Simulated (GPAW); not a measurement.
# SiS2 (I-42d) in GPAW: tuning split over ranks

Aim: find the choice of split over ranks that runs SiS2 fastest, at PBE. This setting moves, with any that are tied to it; all else stays.

Everything below comes from runs of GPAW 26.7.0. Logs are shortened: lines on timing, memory, paths and dates and some standing lists are left out, and cuts for length are marked. The log counts tension as positive stress, the text compression.

### 1 The structure

It takes space group I-42d (No. 122, tetragonal). The conventional cell has a = 5.559 Å, b = 5.559 Å, c = 8.674 Å, α = 90.00°, β = 90.00°, γ = 90.00°. Around S (site symmetry 2) lie 2 Si at 2.14 Å. Si (site symmetry -4) has 4 S at 2.14 Å as nearest neighbours.

The cell comes from a database or a generator and needn't be the stable form of this composition.

### 2 With split over ranks default

Input file run.py:

```python
from ase.dft.bandgap import bandgap
from ase.io import read, write
from ase.units import GPa
from ase.parallel import parprint
from gpaw import GPAW, PW

atoms = read('SiS2.xyz')

calc = GPAW(mode=PW(600),
            xc='PBE',
            kpts={'size': (7, 7, 7), 'gamma': True},
            occupations={'name': 'fermi-dirac', 'width': 0.05},
            nbands=30,
            convergence={'density': 1e-05, 'energy': 1e-05},
            maxiter=100,
            txt='gpaw.txt')
atoms.calc = calc
energy = atoms.get_potential_energy()
forces = atoms.get_forces()
stress = atoms.get_stress()
calc.write('gs.gpw')
write('result.traj', atoms)
parprint(f'Energy: {energy:.6f} eV')
parprint('Forces (eV/A):')
parprint(forces.round(4))
parprint('Stress (GPa):', (stress / GPa).round(3))
parprint('Fermi level:', round(calc.get_fermi_level(), 4), 'eV')
parprint(f'Gap: {bandgap(calc)[0]:.4f} eV, direct: {bandgap(calc, direct=True)[0]:.4f} eV')
```

Input file SiS2.xyz:

```xyz
6
Lattice="-2.7796146958 2.7796146958 4.3369798791 2.7796146958 -2.7796146958 4.3369798791 2.7796146958 2.7796146958 -4.3369798791" Properties=species:S:1:pos:R:3 pbc="T T T"
S      1.3898073479      1.5732000436      3.2527349093
S      1.5732000436     -1.3898073479      5.4212248489
S      1.2064146522      4.1694220437      1.0842449698
S      1.3898073479      1.2064146522     -1.0842449698
Si     0.0000000000      0.0000000000      0.0000000000
Si     0.0000000000      2.7796146958      2.1684899396
```

Potentials or basis: GPAW PAW data sets (gpaw-data 1.2.1), pw.

Started as:

```bash
OMP_NUM_THREADS=1 mpirun -n 16 gpaw python run.py
```

It took 27 s on 16 MPI ranks of Arm Neoverse N1, host not shared; peak memory 0.21 GiB.

The run converged. Its results:

| Quantity | Value |
| --- | --- |
| Free energy | -30.8476 eV |
| Pressure | 2.5 GPa |
| Largest force | 0.312 eV/Å |
| Band gap on the k mesh | 3.23 eV, indirect (least direct gap 3.34 eV) |

### 3 With split over ranks domain=1 band=1

run.py: that of step 2 with these lines changed.

```diff
@@ -14,2 +14,3 @@
             convergence={'density': 1e-05, 'energy': 1e-05},
+            parallel={'domain': 1, 'band': 1},
             maxiter=100,
```

SiS2.xyz is that of step 2.

Potentials or basis: GPAW PAW data sets (gpaw-data 1.2.1), pw.

Started as:

```bash
OMP_NUM_THREADS=1 mpirun -n 16 gpaw python run.py
```

It took 30 s on 16 MPI ranks of Arm Neoverse N1, host not shared; peak memory 0.24 GiB.

It converged, with:

```yaml
Free_energy: -30.8476 eV
Pressure: 2.5 GPa
Largest_force: 0.312 eV/Å
Band_gap_on_the_k_mesh: 3.23 eV, indirect (least direct gap 3.34 eV)
```

### 4 With split over ranks kpt=1 band=1

run.py: that of step 3 with these lines changed.

```diff
@@ -14,3 +14,3 @@
             convergence={'density': 1e-05, 'energy': 1e-05},
-            parallel={'domain': 1, 'band': 1},
+            parallel={'kpt': 1, 'band': 1},
             maxiter=100,
```

SiS2.xyz is that of step 3.

Started as:

```bash
OMP_NUM_THREADS=1 mpirun -n 16 gpaw python run.py
```

It took 38 s on 16 MPI ranks of Arm Neoverse N1, host not shared; peak memory 0.2 GiB.

It converged, with:

| Item | Value |
| --- | --- |
| Free energy | -30.8476 eV |
| Pressure | 2.5 GPa |
| Largest force | 0.312 eV/Å |
| Band gap on the k mesh | 3.23 eV, indirect (least direct gap 3.34 eV) |

### 5 With split over ranks kpt=1 domain=1

run.py: that of step 4 with these lines changed.

```diff
@@ -14,3 +14,3 @@
             convergence={'density': 1e-05, 'energy': 1e-05},
-            parallel={'kpt': 1, 'band': 1},
+            parallel={'kpt': 1, 'domain': 1},
             maxiter=100,
```

SiS2.xyz is that of step 4.

Started as:

```bash
OMP_NUM_THREADS=1 mpirun -n 16 gpaw python run.py
```

Wall time 53 s (16 MPI ranks of Arm Neoverse N1, host not shared); peak memory 0.29 GiB.

It converged, with:

```yaml
Free_energy: -30.8476 eV
Pressure: 2.5 GPa
Largest_force: 0.312 eV/Å
Band_gap_on_the_k_mesh: 3.23 eV, indirect (least direct gap 3.34 eV)
```

### 6 With split over ranks domain=1 band=2

run.py: that of step 5 with these lines changed.

```diff
@@ -14,3 +14,3 @@
             convergence={'density': 1e-05, 'energy': 1e-05},
-            parallel={'kpt': 1, 'domain': 1},
+            parallel={'domain': 1, 'band': 2},
             maxiter=100,
```

SiS2.xyz is that of step 5.

Potentials or basis: GPAW PAW data sets (gpaw-data 1.2.1), pw.

Started as:

```bash
OMP_NUM_THREADS=1 mpirun -n 16 gpaw python run.py
```

Wall time 30 s (16 MPI ranks of Arm Neoverse N1, host not shared); peak memory 0.24 GiB.

Results (log left out):

- Free energy: -30.8476 eV
- Pressure: 2.5 GPa
- Largest force: 0.312 eV/Å
- Band gap on the k mesh: 3.23 eV, indirect (least direct gap 3.34 eV)

### 7 With split over ranks domain=2 band=1

run.py: that of step 6 with these lines changed.

```diff
@@ -14,3 +14,3 @@
             convergence={'density': 1e-05, 'energy': 1e-05},
-            parallel={'domain': 1, 'band': 2},
+            parallel={'domain': 2, 'band': 1},
             maxiter=100,
```

SiS2.xyz is that of step 6.

Started as:

```bash
OMP_NUM_THREADS=1 mpirun -n 16 gpaw python run.py
```

Wall time 27 s (16 MPI ranks of Arm Neoverse N1, host not shared); peak memory 0.21 GiB.

Results (log left out):

```yaml
Free_energy: -30.8476 eV
Pressure: 2.5 GPa
Largest_force: 0.312 eV/Å
Band_gap_on_the_k_mesh: 3.23 eV, indirect (least direct gap 3.34 eV)
```

### 8 With split over ranks domain=4 band=1

run.py: that of step 7 with these lines changed.

```diff
@@ -14,3 +14,3 @@
             convergence={'density': 1e-05, 'energy': 1e-05},
-            parallel={'domain': 2, 'band': 1},
+            parallel={'domain': 4, 'band': 1},
             maxiter=100,
```

SiS2.xyz is that of step 7.

Started as:

```bash
OMP_NUM_THREADS=1 mpirun -n 16 gpaw python run.py
```

Run time: 27 s. Hardware: 16 MPI ranks of Arm Neoverse N1, host not shared; peak memory 0.2 GiB.

The run converged. Its results:

```
Free energy            : -30.8476 eV
Pressure               : 2.5 GPa
Largest force          : 0.312 eV/Å
Band gap on the k mesh : 3.23 eV, indirect (least direct gap 3.34 eV)
```

### 9 With split over ranks sl_auto=True

run.py: that of step 8 with these lines changed.

```diff
@@ -14,3 +14,3 @@
             convergence={'density': 1e-05, 'energy': 1e-05},
-            parallel={'domain': 4, 'band': 1},
+            parallel={'sl_auto': True},
             maxiter=100,
```

SiS2.xyz is that of step 8.

Potentials or basis: GPAW PAW data sets (gpaw-data 1.2.1), pw.

Started as:

```bash
OMP_NUM_THREADS=1 mpirun -n 16 gpaw python run.py
```

Run time: 27 s. Hardware: 16 MPI ranks of Arm Neoverse N1, host not shared; peak memory 0.21 GiB.

It converged, with:

- Free energy: -30.8476 eV
- Pressure: 2.5 GPa
- Largest force: 0.312 eV/Å
- Band gap on the k mesh: 3.23 eV, indirect (least direct gap 3.34 eV)

### 10 With split over ranks augment_grids=True

run.py: that of step 9 with these lines changed.

```diff
@@ -14,3 +14,3 @@
             convergence={'density': 1e-05, 'energy': 1e-05},
-            parallel={'sl_auto': True},
+            parallel={'augment_grids': True},
             maxiter=100,
```

SiS2.xyz is that of step 9.

Started as:

```bash
OMP_NUM_THREADS=1 mpirun -n 16 gpaw python run.py
```

It took 27 s on 16 MPI ranks of Arm Neoverse N1, host not shared; peak memory 0.21 GiB.

It converged, with:

- Free energy: -30.8476 eV
- Pressure: 2.5 GPa
- Largest force: 0.312 eV/Å
- Band gap on the k mesh: 3.23 eV, indirect (least direct gap 3.34 eV)

### 11 With split over ranks augment_grids=True sl_auto=True

run.py: that of step 10 with these lines changed.

```diff
@@ -14,3 +14,3 @@
             convergence={'density': 1e-05, 'energy': 1e-05},
-            parallel={'augment_grids': True},
+            parallel={'augment_grids': True, 'sl_auto': True},
             maxiter=100,
```

SiS2.xyz is that of step 10.

Potentials or basis: GPAW PAW data sets (gpaw-data 1.2.1), pw.

Started as:

```bash
OMP_NUM_THREADS=1 mpirun -n 16 gpaw python run.py
```

gpaw.txt:

```text
__  _  _
 | _ |_)|_||  |
 |__||  | ||/\| - 26.7.0

Input parameters:
  mode=PW(ecut=600.0),
  convergence={'density': 1e-05, 'energy': 1e-05},
  kpts=MonkhorstPack(size=(7, 7, 7), gamma=True),
  maxiter=100,
  nbands=30,
  occupations=Occupations(name='fermi-dirac', width=0.05),
  parallel={'augment_grids': True, 'sl_auto': True},
  xc=XC(name='PBE')

Diagonalizing LCAO Hamiltonian
Converting LCAO to pw mode

           S
             S
          Si  S

        Si
            S

Atoms  # Å, Bohr magnetons
|   | symbol |        x |         y |         z |    initial magnetic moments |
|---|--------|----------|-----------|-----------|-----------------------------|
| 0 |      S | 1.389807 |  1.573200 |  3.252735 | ( 0.0000,  0.0000,  0.0000) |
| 1 |      S | 1.573200 | -1.389807 |  5.421225 | ( 0.0000,  0.0000,  0.0000) |
| 2 |      S | 1.206415 |  4.169422 |  1.084245 | ( 0.0000,  0.0000,  0.0000) |
| 3 |      S | 1.389807 |  1.206415 | -1.084245 | ( 0.0000,  0.0000,  0.0000) |
| 4 |     Si | 0.000000 |  0.000000 |  0.000000 | ( 0.0000,  0.0000,  0.0000) |
| 5 |     Si | 0.000000 |  2.779615 |  2.168490 | ( 0.0000,  0.0000,  0.0000) |

Unit cell  # Å
| periodic |         x |         y |         z |  lengths |     angles |
|----------|-----------|-----------|-----------|----------|------------|
|      yes | -2.779615 |  2.779615 |  4.336980 | 5.853367 | 123.297647 |
|      yes |  2.779615 | -2.779615 |  4.336980 | 5.853367 | 123.297647 |
|      yes |  2.779615 |  2.779615 | -4.336980 | 5.853367 |  84.377312 |

Number of symmetries: 4
Symmetry operations  # r_c * U_cc + t_c -> r_c
|   | kind |            matrix            |
|---|------|------------------------------|
| 0 |  E   |  1, 0, 0,  0, 1, 0,  0, 0, 1 |
| 1 |  C2  |  0, 1, 0,  1, 0, 0, -1,-1,-1 |
| 2 |  S4  |  0, 0, 1, -1,-1,-1,  0, 1, 0 |
| 3 |  S4  | -1,-1,-1,  0, 0, 1,  1, 0, 0 |

BZ-sampling:
  Number of BZ points: 343
  Number of IBZ points: 52

  Monkhorst-Pack size: [7, 7, 7]
  Monkhorst-Pack shift: [0, 0, 0]

K-points  # in reciprocal-cell coordinates
[... 111 lines left out ...]
  ecut: 4800.0  # eV

xc functional:
  name: PBE with 2 nearest neighbor stencil

convergence criteria:
- Maximum integral of absolute [dens]ity change: 1e-05 electrons / valence electron
- Maximum [total energy] change in last 3 cyles: 1e-05 eV / valence electron
- Maximum integral of absolute [eigenst]ate change: 4e-08 eV^2 / valence electron
maximum number of iterations: 100

SCF iterations
|iter     | |      energy | eigst |  dens |
|---------|-|-------------|-------|-------|
|iter:   1| |  -31.332473 | +0.16 |       |
|iter:   2| |  -31.283192 | -1.63 | -0.95 |
|iter:   3| |  -30.973924 | -1.48 | -0.98 |
|iter:   4| |  -30.850203 | -2.11 | -1.41 |
|iter:   5| |  -30.846913 | -3.42 | -1.86 |
|iter:   6| |  -30.847513 | -4.14 | -2.17 |
|iter:   7| |  -30.847592 | -5.27 | -2.90 |
|iter:   8| |  -30.847593c| -6.84 | -3.79 |
|iter:   9| |  -30.847594c| -7.80c| -4.24 |
|iter:  10| |  -30.847594c| -8.26c| -4.93 |
|iter:  11| |  -30.847594c| -8.80c| -5.48c|

Converged in 11 steps
Energy contributions relative to reference atoms: (reference = -59203.168091)

Energy contributions:
  Kinetic:          39.394678
  Coulomb:         -37.153894
  Zero:              0.306579
  External:          0.000000
  Xc:              -33.394957
  Entropy:          -0.000000
  Spinorbit:         0.000000
  ----------------------------
  Free energy:     -30.847594
  Extrapolated:    -30.847594

dipole moment: (-4.944202, -7.074869, -9.376563)  # |e|*Ang

Fermi level: 4.765
Eigenvalues  # (at kpt = [0.000, 0.000, 0.000])
| band index |      eig [eV] | occ [0-2] |
|------------|---------------|-----------|
|          0 |       -11.345 |     2.000 |
|        ... |               |           |
|          8 |        -1.160 |     2.000 |
|          9 |        -0.353 |     2.000 |
|         10 |         1.159 |     2.000 |
|         11 |         1.515 |     2.000 |
|         12 |         1.515 |     2.000 |
|         13 |         2.350 |     2.000 |
[... 8 lines left out ...]
|         22 |        10.365 |     0.000 |
|         23 |        10.365 |     0.000 |
|        ... |               |           |
|         29 |        13.618 |     0.000 |

Gap: 3.234 eV
Transition (v -> c):
  (s=0, k=27, n=15, [0.43, -0.29, 0.29]) -> (s=0, k=0, n=16, [0.00, 0.00, 0.00])
Direct/indirect transitions are different
Direct gap: 3.342 eV
Transition at: (s=0, k=0, n=15, [0.00, 0.00, 0.00])

Forces  # eV/Ang
|        x |        y |        z |
|----------|----------|----------|
| -0.00000 | -0.31176 | -0.00000 |  # S    0
| -0.31176 |  0.00000 |  0.00000 |  # S    1
|  0.31176 | -0.00000 |  0.00000 |  # S    2
|  0.00000 |  0.31176 | -0.00000 |  # S    3
|  0.00000 |  0.00000 |  0.00000 |  # Si   4
|  0.00000 |  0.00000 |  0.00000 |  # Si   5

Stress tensor  # eV/Ang^3
|         x |         y |         z |
|-----------|-----------|-----------|
| -0.016880 |  0.000000 | -0.000000 |
|  0.000000 | -0.016880 | -0.000000 |
| -0.000000 | -0.000000 | -0.012838 |

# Writing to gs.gpw (mode='')
```

Run time: 27 s. Hardware: 16 MPI ranks of Arm Neoverse N1, host not shared; peak memory 0.21 GiB.

Results:

| Quantity | Value |
| --- | --- |
| Free energy | -30.8476 eV |
| Pressure | 2.5 GPa |
| Largest force | 0.312 eV/Å |
| Band gap on the k mesh | 3.23 eV, indirect (least direct gap 3.34 eV) |

### 12 The series at a glance

```
               split over ranks  energy less the last converged row (meV/atom)  SCF cycles  wall time (s)
                        default                                           0.00          11             27
                domain=1 band=1                                           0.00          11             30
                   kpt=1 band=1                                           0.00          11             38
                 kpt=1 domain=1                                           0.00          12             53
                domain=1 band=2                                           0.00          12             30
                domain=2 band=1                                           0.00          11             27
                domain=4 band=1                                           0.00          11             27
                   sl_auto=True                                           0.00          11             27
             augment_grids=True                                           0.00          11             27
augment_grids=True sl_auto=True                                           0.00          11             27
```

Fastest here: default (27 s), level within noise with domain=1 band=1, domain=1 band=2, domain=2 band=1, domain=4 band=1, sl_auto=True, augment_grids=True, augment_grids=True sl_auto=True; slowest of those that converged: kpt=1 domain=1 (53 s). These are single runs, one after another on one machine, so differences under about a fifth mean little.

Caveats: an odd mesh through Γ misses points on the zone boundary, where band edges often lie.
